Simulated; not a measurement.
**FeN: equation of state**

An exercise on one series of results from a longer session: the logs are not shown, and one member is left open.

Method: DFT PBE, scalar-relativistic.

## Starting point

Symmetry: F-43m, No. 216, cubic system. The conventional cell has a = 4.307 Å, b = 4.307 Å, c = 4.307 Å, α = 90.00°, β = 90.00°, γ = 90.00°. Fe (site symmetry -43m) has 4 N at 1.86 Å as nearest neighbours. N (site symmetry -43m) has 4 Fe at 1.86 Å as nearest neighbours.

As a file:

```cif
data_structure
_symmetry_space_group_name_H-M 'P 1'
_symmetry_Int_Tables_number 1
_cell_length_a 3.0455
_cell_length_b 3.0455
_cell_length_c 3.0455
_cell_angle_alpha 60.000
_cell_angle_beta 60.000
_cell_angle_gamma 60.000
_cell_volume 19.97
loop_
_atom_site_label
_atom_site_type_symbol
_atom_site_fract_x
_atom_site_fract_y
_atom_site_fract_z
_atom_site_occupancy
Fe1 Fe 0.00000 0.00000 0.00000 1
N1 N 0.75000 0.75000 0.75000 1
```

The cell comes from a crystallographic database entry that wasn't checked; take it as a given geometry, which may be far from equilibrium.

Atoms are numbered in the order of the input: Fe1, N2.

The first run:

File input.yaml:

```yaml
crystal:
  lattice:
    - [0.0, 2.1243950808, 2.1243950808]
    - [2.1243950808, 0.0, 2.1243950808]
    - [2.1243950808, 2.1243950808, 0.0]
  atoms:
    - { symbol: Fe, position: [0.0, 0.0, 0.0], spin: 3.0 }
    - { symbol: "N", position: [0.75, 0.75, 0.75] }
magnetization:
  spin_polarized: true
kpoints:
  mp_grid: { grid: [13, 13, 13] }
scf:
  occupations: { method: fermi_dirac, width: 0.05 }
hamiltonian:
  xc: pbe
  pseudopotentials: { kind: all_electron, lapw: { basis_error: 0.0005 } }
output:
  forces: true
  stress: true
  eigenvalues: true
```

Steps of the session up to this table: Volume × 0.96, LAPW; Volume × 0.96, PAW; Volume × 0.96, crystal datasets; Volume × 0.98, LAPW; Volume × 0.98, PAW; Volume × 1.02, LAPW; Volume × 1.02, PAW; Volume × 1.04, LAPW; Volume × 1.04, PAW; Volume × 1.04, crystal datasets.

One table of the session follows, with a row left open; its other results are not shown here.

```
          method  volume (Å³/atom)  pressure (GPa)
            LAPW             9.588           -4.81
            LAPW             9.787           -9.73
            LAPW             9.987          -14.11
            LAPW            10.187          -18.02
            LAPW            10.386          -21.50
             PAW             9.588               ?
             PAW             9.787           -9.63
             PAW             9.987          -14.03
             PAW            10.187          -17.96
             PAW            10.386          -21.45
crystal datasets             9.588           -4.82
crystal datasets             9.987          -14.12
crystal datasets            10.386          -21.50
```

Estimate the missing values for PAW, 9.588.

As computed: pressure (GPa): -4.70. In the column «pressure (GPa)» it is the highest.

Caveats from the session: Warnings in the runs' records: seeded moment not kept, crystal datasets made.

Run times: 13 timed runs behind this (inputs of 2 atoms) needed 8.7 to 75 s of wall time each (median 33 s), on one thread (processor not recorded). The program was a development build.
